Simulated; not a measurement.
Sn2Pt: the effect of functional

Crystal: Sn2Pt.

```
Pt Sn
1.0
     0.00000    3.23378    3.23378
     3.23378    0.00000    3.23378
     3.23378    3.23378    0.00000
Pt Sn
1 2
Direct
  0.00000 0.00000 0.00000
  0.75000 0.75000 0.75000
  0.25000 0.25000 0.25000
```

The cell isn't the ideal one: volume scaled by 1.02.

Alike in all runs:

| Item | Value |
| --- | --- |
| Program | unnamed code |
| Task | single point |
| Potentials or basis | built-in PAW |
| k mesh | 7 × 7 × 7 |
| Occupations | fermi-dirac, width 0.05 eV |
| Spin | no spin polarisation |

Problem. One run gave: pressure -3.0 GPa. Which functional did it use?
A. r2SCAN
B. LDA
C. PBEsol

Solution. B.

| functional | cutoff | pressure (GPa) |
| --- | --- | --- |
| LDA | 420 eV (not typed: the program's choice for these potentials) | -3.0 |
| PBEsol | 420 eV (not typed: the program's choice for these potentials) | -0.5 |
| r2SCAN | 500 eV (not typed: the program's choice for these potentials) | 0.9 |

Caveats: the PAW data sets come from PBE, with cores solved anew for the run's functional, which leaves a small shift of forces and pressure.

Runs at the PBE level aren't shown here.

Wall time of the runs with 3 atoms in the input: LDA single point, 1 s; PBEsol single point, 1.1 s; r2SCAN single point, 3 s. They ran on 2 threads of Arm Neoverse V2. This isn't a like-for-like benchmark. The hosts were shared, so the times are rough. The program was a development build.
